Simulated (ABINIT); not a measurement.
Runs of ABINIT 10.8.3 (patched build) on CsBr. Symmetry: Pm-3m, No. 221, cubic system. Conventional cell: a = 4.326 Å, b = 4.326 Å, c = 4.326 Å, α = 90.00°, β = 90.00°, γ = 90.00°. Cs (site symmetry m-3m) is surrounded by 8 Br at 3.75 Å. Br (site symmetry m-3m) is surrounded by 8 Cs at 3.75 Å. The cell comes from a database or a generator and needn't be the stable form of this composition.

```tsv
task	level	potentials or basis	cell	cutoff (eV)	fine-grid cutoff	gap on the mesh (eV)	pressure (GPa)
band structure	r2SCAN	JTH PAW PBE v2.0	as given	653	1251.72 eV	(b)	(a)
band structure	TB-mBJ	JTH PAW LDA v2.0	as given	844	1442.2 eV	6.50	-
single point	PBEsol	PseudoDojo NC SR PBEsol v0.4.1 standard	atoms moved at random, drawn with an rms of 0.05 Å	680	-	4.23	-0.8
band structure	LDA	JTH PAW LDA v2.0	as given	707	1306.15 eV	4.01	-2.1
single point	PBEsol	PseudoDojo NC SR PBEsol v0.4.1 standard	as given	680	-	4.23	-0.8
band structure	PBEsol	PseudoDojo NC SR PBEsol v0.4.1 standard	as given	680	-	4.23	-0.8
```

Alike in all rows: no spin polarisation; k mesh 6 × 6 × 6; smearing fermi-dirac 0.05 eV.

Q: Fill in the values left out.

A: (a) -0.1; (b) 5.17.

Caveats: spin-orbit coupling is left out, which moves the levels of the heavy elements; the PAW data sets were made with another functional, which shifts forces and pressure a little (some runs); the constant c of TB-mBJ comes from the pseudo density here, which moves gaps by up to 0.3 eV between sets of potentials (some runs).

A k mesh can miss the band edges, and the runs leave out spin-orbit coupling on Br, Cs.

Runs at the PBE level aren't shown here.

Wall time of the runs with 2 atoms in the input: LDA band structure, 17 s; PBEsol single point (2 runs), 11 to 25 s each; PBEsol band structure, 27 s; r2SCAN band structure, 44 s; TB-mBJ band structure, 2 min. They ran on 4 MPI ranks of Intel Xeon 6975P-C (Granite Rapids). Launch command: `mpirun --bind-to none -np 4 abinit run.abi > log 2>&1`. This isn't a like-for-like benchmark. The hosts were shared with other jobs, which can slow a run.
